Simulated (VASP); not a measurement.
The system is NbIr.

```
CELL_PARAMETERS angstrom
2.85035 0.00000 0.00000
0.00000 2.85035 0.00000
0.00000 0.00000 3.86100
ATOMIC_POSITIONS crystal
Ir 0.00000 0.00000 0.00000
Nb 0.50000 0.50000 0.50000
```

* Program: VASP 6.6.1
* Task: relaxation of cell and atoms
* Functional: PBE
* Potentials or basis: VASP PAW PBE potentials, release 64 (Ir_sv_GW, Nb_sv_GW)
* Cutoff: 600 eV
* k mesh: 9 × 9 × 7
* Occupations: fermi-dirac, width 0.05 eV
* Spin: no spin polarisation

At the start: pressure 5.4 GPa; volume 15.68 Å³/atom.

Q: How do energy, volume and symmetry change on relaxing?

A: Over 6 steps the energy falls by 5.5 meV/atom and the volume is 15.98 Å³/atom (+1.9 %); space group P4/mmm (No. 123, to 0.05 Å).

Step by step:
```tsv
step	energy change (eV)	largest force (eV/Å)	pressure (GPa)	volume (Å³)
1	0.0000	0.0000	5.41	31.37
2	0.0710	0.0000	-13.15	33.83
3	-0.0108	0.0000	-0.24	32.00
4	-0.0108	0.0000	-0.04	31.98
5	-0.0111	0.0000	0.08	31.96
6	-0.0111	0.0000	0.10	31.96
```

Final structure:
```cif
data_structure
_symmetry_space_group_name_H-M 'P 1'
_symmetry_Int_Tables_number 1
_cell_length_a 2.8610
_cell_length_b 2.8610
_cell_length_c 3.9045
_cell_angle_alpha 90.000
_cell_angle_beta 90.000
_cell_angle_gamma 90.000
_cell_volume 31.96
loop_
_atom_site_label
_atom_site_type_symbol
_atom_site_fract_x
_atom_site_fract_y
_atom_site_fract_z
_atom_site_occupancy
Ir1 Ir 0.00000 0.00000 0.00000 1
Nb1 Nb 0.50000 0.50000 0.50000 1
```

Run time: the PBE cell relaxation behind this (2 atoms in its input) needed 96 s on one MPI rank of Intel Xeon 6975P-C (Granite Rapids). Launch command: `mpirun -np 1 vasp_std > vasp.out`. The host was shared with other jobs.
